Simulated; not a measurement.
V2O5, single point

V2O5 is taken in the coordinates of a database entry, unrelaxed (space group P2_1/m), 14 atoms in the cell. Forces or pressure are large there, so the entry is far from the computed equilibrium and may be faulty or of a sample under other conditions. Source: COD entry 2102582; the sample's temperature and pressure aren't taken into account, and it need not be the stable phase.

Computed with an electronic-structure code, DFT, PBE, PAW, plane waves, scalar-relativistic.

The input:

```yaml
crystal:
  lattice:
    - [6.28460456, 0.0, 0.0]
    - [0.0, 3.57177, 0.0]
    - [-0.00856903, 0.0, 7.11399484]
  atoms:
    - { symbol: V, position: [0.8103, 0.75, 0.0998], spin: 2.0 }
    - { symbol: V, position: [0.1897, 0.25, 0.9002], spin: 2.0 }
    - { symbol: V, position: [0.2557, 0.75, 0.2773], spin: 2.0 }
    - { symbol: V, position: [0.7443, 0.25, 0.7227], spin: 2.0 }
    - { symbol: O, position: [0.4374, 0.25, 0.8241] }
    - { symbol: O, position: [0.5626, 0.75, 0.1759] }
    - { symbol: O, position: [0.1464, 0.75, 0.9693] }
    - { symbol: O, position: [0.8536, 0.25, 0.0307] }
    - { symbol: O, position: [0.3248, 0.75, 0.4914] }
    - { symbol: O, position: [0.6752, 0.25, 0.5086] }
    - { symbol: O, position: [0.9576, 0.75, 0.3012] }
    - { symbol: O, position: [0.0424, 0.25, 0.6988] }
    - { symbol: O, position: [0.2627, 0.25, 0.1992] }
    - { symbol: O, position: [0.7373, 0.75, 0.8008] }
magnetization:
  spin_polarized: true
hamiltonian:
  xc: pbe
  pseudopotentials: { kind: paw }
basis:
  ecutwfc: 420
kpoints:
  mp_grid: { grid: [3, 5, 3] }
scf:
  occupations: { method: gaussian, width: 0.03 }
  lower_state_search: "off"
  algorithm: density_mixing
  max_iter: 50
  mixing: { algorithm: anderson, ndim: 12, beta: 0.5, preconditioner: none }
output:
  forces: true
  stress: true
```

Command:
```sh
dft run input.yaml --threads 2 --pin off --max-ram 5120MiB --backend cpu --events-out ev --progress --plain --runs-dir out
```

What the program printed (shortened):

```
Pseudopotentials: kind: paw
Pseudopotential: V, paw, valence charge 13, recommended cutoff 420 eV (normal), V.paw
Pseudopotential: O, paw, valence charge 6, recommended cutoff 420 eV (normal), O.paw
Functional definition: PBE
Crystal: 14 atoms, lattice volume = 159.689 Å³
Basis set: ecut = 420 eV, 3085 PW (Γ), exchange–correlation on 90×48×96 points (8 copies of the dense FFT grid, shifted against one another)
Bands: 74, of which v1, the nominal top of the filled ones, is band 56 counted from 1 (55 counted from 0)
Symmetry: 4 space group operations
Space group: P21/m (ITA 11), of the structure as read, at distance tolerance 5.4e-5 Å
Magnetic group: BNS 11.50 (UNI 57), of the structure as read, at distance tolerance 5.4e-5 Å
k-points: 15 of 45
Non-local potential: V, projectors of the file, l = 0: 3, l = 1: 2, l = 2: 3, l = 3: 1
Non-local potential: O, projectors of the file, l = 0: 2, l = 1: 2, l = 2: 1
Initial density: superposition of atomic densities (chi_scale 0.1, normalization cell, long waves kept (reshape's long-wave potential 0.43 eV rms))
Starting moments: Σ|m| = 8 μB on 4 of 14 sites
Initial wavefunctions: pseudopotential atomic-orbital guess
Functional: x = pbe(κ = 0.804, μ = 0.2195149727645171), c = pbe(β = 0.06672455060314922)
SCF iter   1: F=—  HF=-17334.020335 eV  |F-HF|=—  |Δ(HF+E_count)|=         —  Δρ=1.26e-1 (↑7.16e-2 ↓1.26e-1)  dr2=6.08e1  dr2_m=7.58e0  M=0.145 μB ∫|m|=4.555 μB  β_m=0.50  ethr=3.10e-3  ⟨swp⟩=6.0  Hψ=7665  notcnv=0
SCF iter   2: F=—  HF=-17380.944696 eV  |F-HF|=—  |Δ(HF+E_count)|=    4.69e1  Δρ=2.02e-1 (↑2.02e-1 ↓1.19e-1)  dr2=2.15e2  dr2_m=5.42e0  M=0.000 μB ∫|m|=1.080 μB  β_m=0.50  ethr=3.10e-3  ⟨swp⟩=4.9  Hψ=5750  notcnv=0  defer=357  κ⁻¹=1.0e0(r=1)
SCF iter   3: F=—  HF=-17333.328303 eV  |F-HF|=—  |Δ(HF+E_count)|=    4.76e1  Δρ=6.87e-2 (↑6.87e-2 ↓3.56e-2)  dr2=2.12e1  dr2_m=1.20e0  M=0.000 μB ∫|m|=1.256 μB  β_m=0.50  ethr=3.10e-3  ⟨swp⟩=4.4  Hψ=5283  notcnv=0  defer=347  κ⁻¹=4.4e-2(r=2)
SCF iter   4: F=—  HF=-17330.959619 eV  |F-HF|=—  |Δ(HF+E_count)|=    2.37e0  Δρ=2.93e-2 (↑2.93e-2 ↓2.08e-2)  dr2=3.10e0  dr2_m=3.55e-1  M=0.000 μB ∫|m|=1.065 μB  β_m=0.50  ethr=3.10e-3  ⟨swp⟩=3.1  Hψ=3796  notcnv=0  defer=347  κ⁻¹=1.3e-2(r=3)
SCF iter   5: F=—  HF=-17330.937954 eV  |F-HF|=—  |Δ(HF+E_count)|=   2.17e-2  Δρ=2.28e-2 (↑1.41e-2 ↓2.28e-2)  dr2=2.52e0  dr2_m=1.20e-1  M=0.000 μB ∫|m|=0.877 μB  β_m=0.50  ethr=2.77e-3  ⟨swp⟩=3.3  Hψ=3032  notcnv=0  defer=323  κ⁻¹=4.2e-3(r=4)
SCF iter   6: F=—  HF=-17330.774209 eV  |F-HF|=—  |Δ(HF+E_count)|=   1.64e-1  Δρ=1.00e-2 (↑8.33e-3 ↓1.00e-2)  dr2=2.99e-1  dr2_m=5.84e-2  M=0.000 μB ∫|m|=0.630 μB  β_m=0.50  ethr=2.25e-3  ⟨swp⟩=4.8  Hψ=4060  notcnv=0  defer=323
Mixer restart at iter 6: flushing history
spin-set hold released at iteration 6 (site moments contracting): the magnetisation degrees of freedom join the quasi-Newton model from the next iteration; the mixer history was flushed
SCF iter   7: F=—  HF=-17331.023971 eV  |F-HF|=—  |Δ(HF+E_count)|=   2.50e-1  Δρ=1.80e-2 (↑1.80e-2 ↓1.40e-2)  dr2=2.16e0  dr2_m=3.03e-2  M=0.000 μB ∫|m|=0.451 μB  β_m=0.50  ethr=2.67e-4  ⟨swp⟩=5.1  Hψ=4441  notcnv=0  defer=313  κ⁻¹=1.0e0(r=1)
SCF iter   8: F=—  HF=-17330.773787 eV  |F-HF|=—  |Δ(HF+E_count)|=   2.50e-1  Δρ=6.49e-3 (↑3.94e-3 ↓6.49e-3)  dr2=7.99e-2  dr2_m=2.35e-2  M=0.000 μB ∫|m|=0.440 μB  β_m=0.50  ethr=2.67e-4  ⟨swp⟩=5.4  Hψ=4097  notcnv=0  defer=312  κ⁻¹=8.5e-2(r=2)
SCF iter   9: F=—  HF=-17330.772657 eV  |F-HF|=—  |Δ(HF+E_count)|=   1.13e-3  Δρ=4.98e-3 (↑4.98e-3 ↓3.11e-3)  dr2=3.81e-2  dr2_m=1.78e-2  M=0.000 μB ∫|m|=0.379 μB  β_m=0.50  ethr=7.13e-5  ⟨swp⟩=3.5  Hψ=3374  notcnv=0  defer=300  κ⁻¹=1.6e-2(r=3)
SCF iter  10: F=—  HF=-17330.781472 eV  |F-HF|=—  |Δ(HF+E_count)|=   8.82e-3  Δρ=3.07e-3 (↑2.00e-3 ↓3.07e-3)  dr2=3.05e-2  dr2_m=4.63e-3  M=0.000 μB ∫|m|=0.222 μB  β_m=0.50  ethr=3.40e-5  ⟨swp⟩=3.3  Hψ=3277  notcnv=0  defer=303  κ⁻¹=6.9e-3(r=4)
SCF iter  11: F=—  HF=-17330.779629 eV  |F-HF|=—  |Δ(HF+E_count)|=   1.84e-3  Δρ=1.71e-3 (↑1.71e-3 ↓9.26e-4)  dr2=7.52e-3  dr2_m=1.48e-3  M=0.000 μB ∫|m|=0.133 μB  β_m=0.50  ethr=2.73e-5  ⟨swp⟩=3.0  Hψ=3124  notcnv=0  defer=300  κ⁻¹=2.4e-3(r=5)
SCF iter  12: F=—  HF=-17330.779424 eV  |F-HF|=—  |Δ(HF+E_count)|=   2.06e-4  Δρ=1.21e-3 (↑6.80e-4 ↓1.21e-3)  dr2=2.44e-3  dr2_m=9.54e-4  M=0.000 μB ∫|m|=0.107 μB  β_m=0.50  ethr=6.71e-6  ⟨swp⟩=3.3  Hψ=3177  notcnv=0  defer=300  κ⁻¹=2.2e-4(r=6)
SCF iter  13: F=—  HF=-17330.779982 eV  |F-HF|=—  |Δ(HF+E_count)|=   5.58e-4  Δρ=4.60e-4 (↑4.60e-4 ↓2.34e-4)  dr2=5.42e-4  dr2_m=7.83e-5  M=0.000 μB ∫|m|=0.030 μB  β_m=0.50  ethr=2.18e-6  ⟨swp⟩=2.1  Hψ=3056  notcnv=0  defer=300  κ⁻¹=6.5e-5(r=7)
SCF iter  14: F=—  HF=-17330.779985 eV  |F-HF|=—  |Δ(HF+E_count)|=   3.23e-6  Δρ=1.82e-4 (↑1.82e-4 ↓1.33e-4)  dr2=1.40e-4  dr2_m=1.71e-5  M=0.000 μB ∫|m|=0.012 μB  β_m=0.50  ethr=4.84e-7  ⟨swp⟩=2.2  Hψ=2828  notcnv=0  defer=300  κ⁻¹=2.8e-5(r=8)
SCF iter  15: F=—  HF=-17330.779987 eV  |F-HF|=—  |Δ(HF+E_count)|=   2.43e-6  Δρ=9.87e-5 (↑6.00e-5 ↓9.87e-5)  dr2=1.30e-5  dr2_m=6.37e-6  M=0.000 μB ∫|m|=0.006 μB  β_m=0.50  ethr=1.25e-7  ⟨swp⟩=2.0  Hψ=2878  notcnv=0  defer=299  κ⁻¹=1.6e-5(r=9)
SCF iter  16: F=—  HF=-17330.780364 eV  |F-HF|=—  |Δ(HF+E_count)|=   3.77e-4  Δρ=6.18e-5 (↑4.86e-5 ↓6.18e-5)  dr2=9.68e-6  dr2_m=2.43e-6  M=0.000 μB ∫|m|=0.003 μB  β_m=0.50  ethr=1.17e-8  ⟨swp⟩=2.0  Hψ=3624  notcnv=0  defer=299  κ⁻¹=5.4e-6(r=10)
SCF iter  17: F=—  HF=-17330.780364 eV  |F-HF|=—  |Δ(HF+E_count)|=   2.66e-7  Δρ=2.37e-5 (↑2.20e-5 ↓2.37e-5)  dr2=4.12e-7  dr2_m=6.37e-7  M=0.000 μB ∫|m|=0.002 μB  β_m=0.50  ethr=8.65e-9  ⟨swp⟩=2.0  Hψ=2826  notcnv=0  defer=299  κ⁻¹=1.9e-7(r=11)
SCF iter  18: F=—  HF=-17330.780365 eV  |F-HF|=—  |Δ(HF+E_count)|=   4.64e-7  Δρ=1.49e-5 (↑1.49e-5 ↓9.05e-6)  dr2=8.41e-7  dr2_m=7.17e-8  M=0.000 μB ∫|m|=0.001 μB  β_m=0.50  ethr=3.68e-10  ⟨swp⟩=2.6  Hψ=3735  notcnv=0  defer=299  κ⁻¹=3.0e-8(r=11)
iter 19 did not close the SCF: its close was put off for a magnetic moment that had not settled (scf_convergence_deferred on its scf_iter line)
SCF iter  19: F=-17330.780365 eV  HF=-17330.780365 eV  |F-HF|=1.68e-9  |Δ(HF+E_count)|=   4.30e-8  Δρ=3.63e-6 (↑3.63e-6 ↓3.50e-6)  dr2=9.53e-9  dr2_m=1.40e-8  M=0.000 μB ∫|m|=0.000 μB  β_m=0.50  ethr=8.93e-11  ⟨swp⟩=2.3  Hψ=6894  notcnv=0  κ⁻¹=6.2e-8(r=11)
iter 20 did not close the SCF: its close was put off for a magnetic moment that had not settled (scf_convergence_deferred on its scf_iter line)
SCF iter  20: F=-17330.780365 eV  HF=-17330.780365 eV  |F-HF|=4.69e-10  |Δ(HF+E_count)|=   9.89e-9  Δρ=1.10e-6 (↑1.10e-6 ↓1.10e-6)  dr2=5.47e-10  dr2_m=1.53e-9  M=0.000 μB ∫|m|=0.000 μB  β_m=0.50  ethr=8.51e-12  ⟨swp⟩=1.1  Hψ=5615  notcnv=0  κ⁻¹=8.5e-9(r=11)
iter 21 did not close the SCF: its close was put off for a magnetic moment that had not settled (scf_convergence_deferred on its scf_iter line)
SCF iter  21: F=-17330.780365 eV  HF=-17330.780365 eV  |F-HF|=1.16e-10  |Δ(HF+E_count)|=   1.05e-9  Δρ=4.80e-7 (↑4.80e-7 ↓4.47e-7)  dr2=3.33e-10  dr2_m=2.16e-10  M=0.000 μB ∫|m|=0.000 μB  β_m=0.50  ethr=1.00e-12  ⟨swp⟩=1.0  Hψ=5438  notcnv=0  κ⁻¹=6.1e-9(r=11)
SCF iter  22: F=-17330.780365 eV  HF=-17330.780365 eV  |F-HF|=1.13e-10  |Δ(HF+E_count)|=  1.35e-10  Δρ=2.28e-7 (↑2.28e-7 ↓2.28e-7)  dr2=1.42e-10  dr2_m=4.50e-11  M=0.000 μB ∫|m|=0.000 μB  ethr=1.00e-12  ⟨swp⟩=1.0  Hψ=5054  notcnv=0
WARN: the starting moments were not kept: the SCF closed with an absolute magnetisation of 1.4e-5 μB, where they sum to 8 μB in size (4 sites). That is at most 0.1 of that sum. Measured as dr2_m measures the in/out step, that magnetisation stands 2.2e-11 eV from none, at or under the dr2_threshold of 1.0e-7 eV: it is no larger than a step whose dr2_m would equal this threshold. The system may hold no moment; this SCF shows only that its start led to no more than that. [...]
SCF 1 converged in 22 iterations: F = -17330.780365 eV  dr2 = 1.42e-10
  greatest PAW one-centre occupation: 1.000 electrons in one spin orbital (limit 2), on the V atom at site 1 (counted from 0), in its partial waves of l = 0
this state was not tested for a lower state beside it, because the mixer in use, unlike msr1, does not test its closes by its own steps (another_mixer; see scf.mixing.algorithm and scf.lower_state_search)
SCF converged after 22 iterations
Magnetization: 0.0000 μB (56.0000 up, 56.0000 down)
Absolute magnetization: 0.0000 μB (∫|ρ↑−ρ↓|, with the PAW one-centre terms)
Spin contamination: 0.0000 ħ² per cell (⟨S²⟩ above its minimum at these occupations)
Per-site moments (μB) at R_I (Å): [(-6.3387e-7, 0.6801), (-6.3387e-7, 0.6801), (8.9931e-7, 0.6531), (8.9931e-7, 0.6531), (1.3947e-6, 0.6801), (1.3947e-6, 0.6801), (-6.6216e-7, 0.7723), (-6.6216e-7, 0.7723), (-6.7425e-7, 0.6531), (-6.7425e-7, 0.6531), (-2.1849e-7, 0.7032), (-2.1849e-7, 0.7032), (-6.9794e-7, 0.7717), (-6.9794e-7, 0.7717)]
Free energy (F): -17330.780365 eV
Harris-Foulkes:  -17330.780365 eV  (|F-HF|=1.13e-10)
Internal energy: -17330.780365 eV  (E = F + TS)
E sigma→0 (E₀):  -17330.780365 eV
Fermi energy:    6.419355 eV
--- Per-component energies (eV) ---
  E_band       = -1260.089651
  E_kinetic    = 3086.701219
  E_local      = -10357.042045  (includes V_loc(G=0)·N_el)
  E_nonlocal   = 273.619753
  E_hartree    = 4228.389484
  E_xc         = -1255.765113
  E_vxc        = -1597.362912  (∫ρ·V_xc dr)
  E_paw        = -6015.265321  (= ΣΔE_a)
  E_vpaw       = -1122.809488  (= ΣTr[D̂ρ^β])
  E_aug_tail   = 0.025074  (compensation charges beyond the density's cutoff)
  E_ewald      = -7291.443415
  E_smearing   = -0.000000  (= −TS)
  E_closure    = 0.000000  (closes the sum)
  Σ components = -17330.780365   (vs F -17330.780365, Δ=0.00e0)
--- Forces (eV/Å), atoms counted from 1 ---
  atom   1  V     -1.18512283    -0.00000000    -0.08037584
  atom   2  V      1.18512283     0.00000000     0.08037584
  atom   3  V      0.62507221     0.00000000     0.84854600
  atom   4  V     -0.62507221    -0.00000000    -0.84854600
  atom   5  O     -0.35967088     0.00000000     0.24591641
  atom   6  O      0.35967088    -0.00000000    -0.24591641
  atom   7  O     -0.17493644     0.00000000     0.04997140
  atom   8  O      0.17493644    -0.00000000    -0.04997140
  atom   9  O     -0.29356226    -0.00000000    -0.52644120
  atom  10  O      0.29356226     0.00000000     0.52644120
  atom  11  O      0.47366529     0.00000000     0.37282033
  atom  12  O     -0.47366529    -0.00000000    -0.37282033
  atom  13  O     -0.22080934    -0.00000000    -0.19959378
  atom  14  O      0.22080934     0.00000000     0.19959378
  max |Σ_I F_I| component: 2.78e-17 eV/Å
--- Stress (GPa, compression-positive) ---
        2.008970       0.000000       1.267329
        0.000000       3.092586       0.000000
        1.267329       0.000000       3.262309
  P = ⅓ Tr σ = 2.7880 GPa (27.880 kbar)
```

Gaps of semilocal functionals run low against measured ones. Only one magnetic start was run, with no search, so the state need not be the lowest. The program warns that the starting moments weren't kept.

The run took 23 s on 2 threads of Arm Neoverse V2, on a shared host, peak memory 0.6 GiB.
